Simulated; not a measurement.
# TePdSe under changes of volume

One of the cells (22.392 Å³/atom); the others are scaled copies at fixed shape and fractional positions:

```
CELL_PARAMETERS angstrom
3.92744 0.00000 0.00000
-1.96372 3.40126 0.00000
0.00000 0.00000 5.02889
ATOMIC_POSITIONS crystal
Te 0.00000 0.00000 0.73055
Pd 0.33333 0.66667 0.00891
Se 0.66667 0.33333 0.26054
```

The cell comes from a database or a generator and needn't be the stable form of this composition.

* Program: an electronic-structure code
* Functional: PBE
* Potentials or basis: built-in PAW
* Cutoff: 420 eV (not typed: the program's choice for these potentials)
* k mesh: 8 × 8 × 5
* Occupations: fermi-dirac, width 0.05 eV
* Spin: no spin polarisation

```csv
volume (Å³/atom),energy over the lowest point (meV/atom),pressure (GPa),largest force (eV/Å)
21.049,?,?,?
21.497,22.42,5.9,0.551
21.945,9.07,3.6,0.359
22.392,1.83,1.6,0.185
22.840,0.00,-0.2,0.075
23.288,2.99,-1.9,0.157
23.736,10.26,-3.3,0.257
```

**Question.** What does the run at 21.049 Å³/atom give?

**Answer.** Energy over the lowest point 42.62 meV/atom; pressure 8.5 GPa; largest force 0.761 eV/Å.

Worked out: A Birch-Murnaghan fit of order 3 (a polynomial in V^(-2/3)) to the other rows has its minimum at 22.78 Å³/atom with B0 = V·E''(V) = 89 GPa and B' = 5.0 at fixed shape and positions, which overstates the stiffness. It gives 42.65 meV/atom at 21.049 Å³/atom, against the run's 42.62, and -dE/dV = 8.6 GPa, against 8.5.

Energies are extrapolated to zero smearing.

Timing: 7 timed runs behind this (PBE single point; inputs of 3 atoms) took 3 to 4.5 s of wall time each (median 3 s), on 2 threads of Arm Neoverse V2. Launch command: `dft run input.yaml --threads 2 --pin off --max-ram 5120MiB --backend cpu --events-out ev --progress --plain --runs-dir out`. The hosts were shared, and the program was a development build.
